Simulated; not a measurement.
Relaxation of P₂W

Level of theory: DFT PBEsol, scalar-relativistic, plane waves, PAW. (420 eV cutoff, 12×12×6 k-mesh, Gaussian smearing of 0.10 eV, no spin polarisation)

What was changed: relaxed at 2 GPa.

Spin–orbit coupling is left out, which can shift energies with elements as heavy as these.

Command:

```bash
dft run input.yaml --threads 1 --pin off --max-ram 2560MiB --backend cpu --events-out ev --progress --plain --runs-dir out
```

Input:

```yaml
crystal:
  lattice:
    - [4.2011408495, -1.5635210918, 0.0016048213]
    - [4.2011408495, 1.5635210918, 0.0016048213]
    - [-3.6167913232, 0.0, 6.4588562763]
  atoms:
    - { symbol: P, position: [0.1385640608, 0.1385640608, 0.0246066324] }
    - { symbol: P, position: [0.8614359392, 0.8614359392, 0.9753933676] }
    - { symbol: P, position: [0.6012281437, 0.6012281437, 0.3994160832] }
    - { symbol: P, position: [0.3987718563, 0.3987718563, 0.6005839168] }
    - { symbol: W, position: [0.8424010769, 0.8424010769, 0.2938110993] }
    - { symbol: W, position: [0.1575989231, 0.1575989231, 0.7061889007] }
basis:
  ecutwfc: 420
kpoints:
  mp_grid: { grid: [12, 12, 6] }
hamiltonian:
  xc: pbesol
scf:
  occupations: { method: gaussian, width: 0.1 }
output:
  forces: true
  stress: true
  eigenvalues: true
  write_density: true
  write_potential: true
  elf: true
  volumetric_format: npy
relax:
  adjacent_minimum: "off"
  f_tol: 0.008
  max_steps: 50
  cell: { stress_tol: 0.08, p_target: 2.0 }
```

F is the free energy. Steps run on the plane waves of an earlier cell, but the last one, and at times one on the way, on a freshly chosen basis, so a repeated geometry can differ a little in energy. The relaxation lowers the enthalpy F + PV at the target pressure, so F itself can rise.

Steps:

```tsv
step	F − F(1) (eV)	largest force component (eV/Å)	V (Å³/atom)	P (GPa)
1	0.0000	0.111	14.145	4.38
2	-0.0185	0.091	14.334	1.12
3	-0.0170	0.038	14.287	1.91
4	-0.0166	0.020	14.281	2.00
5	-0.0169	0.004	14.283	1.98
6	-0.0171	0.004	14.283	1.98
```

Relaxed structure:

```xyz
6
Lattice="4.2166 -1.5670 0.0010 4.2166 1.5670 0.0010 -3.6310 0.0000 6.4842" Properties=species:S:1:pos:R:3 pbc="T T T"
P     1.0784    0.0000    0.1584
P     3.7238    0.0000    6.3279
P     3.6228    0.0000    2.5903
P     1.1794    0.0000    3.8959
W     6.0366    0.0000    1.9070
W    -1.2344    0.0000    4.5793
```

It takes space group C2/m (No. 12, monoclinic). Conventional cell: a = 8.433 Å, b = 3.134 Å, c = 7.432 Å, α = 90.00°, β = 119.23°, γ = 90.00°. Around P (site symmetry m) lie 1 P at 2.18 Å and 3 W at 2.45 to 2.46 Å. P (site symmetry m) has 5 W at 2.48 to 2.61 Å and 3 P at 2.70 to 2.77 Å as nearest neighbours. Around W (site symmetry m) lie 8 P at 2.45 to 2.61 Å.

The run converged. Time: 4 min on 1 thread of Arm Neoverse V1, with other jobs on the host, peak memory 0.71 GiB.